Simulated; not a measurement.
Na6S2ClO8F: gradients before and after relaxing the atoms

Start: a structure deposited in the COD.

Space group Fm-3m (No. 225); a = 10.1500 Å.

| site | Wyckoff | site symmetry | x | y | z |
| --- | --- | --- | --- | --- | --- |
| Na | 24e | 4m.m | 0.2250 | 0.5000 | 0.5000 |
| S | 8c | -43m | 0.2500 | 0.2500 | 0.2500 |
| Cl | 4a | m-3m | 0.0000 | 0.0000 | 0.0000 |
| O | 32f | .3m | 0.1650 | 0.1650 | 0.1650 |
| F | 4b | m-3m | 0.5000 | 0.5000 | 0.5000 |

One atom of each set is listed; the run and its k-mesh use a cell of 18 atoms with edges of 7.18, 7.18, 7.18 Å.

The numbers come from a DFT calculation (PBE, plane waves and PAW, scalar-relativistic, 420 eV cutoff, Γ-centred 4×4×4 k-points, Fermi–Dirac smearing 0.02 eV).

The largest force at the start is 2.1 eV/Å. Relaxing the ions at fixed cell moves them by 0.237 Å at most (atom 1, Na) and 0.137 Å rms. End positions:

Na (0.2484, 0.5000, 0.5000)
S (0.2500, 0.2500, 0.2500)
Cl (0.0000, 0.0000, 0.0000)
O (0.1649, 0.1649, 0.1649)
F (0.5000, 0.5000, 0.5000)

```tsv
site	moved (Å)	first shell before	first shell after	V_zz before (10²¹ V/m²)	η before
Na	0.237	1 Cl at 2.28 Å, 4 O at 2.45 Å; also 1 F at 2.79 Å	1 Cl at 2.52 Å; also 4 O at 2.51 Å, 1 F at 2.55 Å	-0.71	0.00
O	0.001	1 S at 1.49 Å	1 S at 1.50 Å	13.36	0.00
```

(1) What are V_zz and η after the relaxation?

Results:

(1) 

```csv
site,V_zz after,η after,change of V_zz
Na,-0.55,0.00,+0.16
O,12.92,0.00,-0.44
```

The largest change of V_zz is on O, from 13.36 to 12.92. In per cent, |V_zz| changes by -23 on Na, -3 on O (all sites that start above 0.5). Sites without a gradient aren't listed.

Of two timed runs behind this (inputs of 18 atoms), the shorter took 17 s of wall time and the longer 52 s, on one thread of Arm Neoverse V1. Launch command: `dft run input.yaml --threads 1 --pin off --max-ram 2560MiB --backend cpu --events-out ev --progress --plain --runs-dir out`. The hosts were shared with other jobs. The program was a development build.
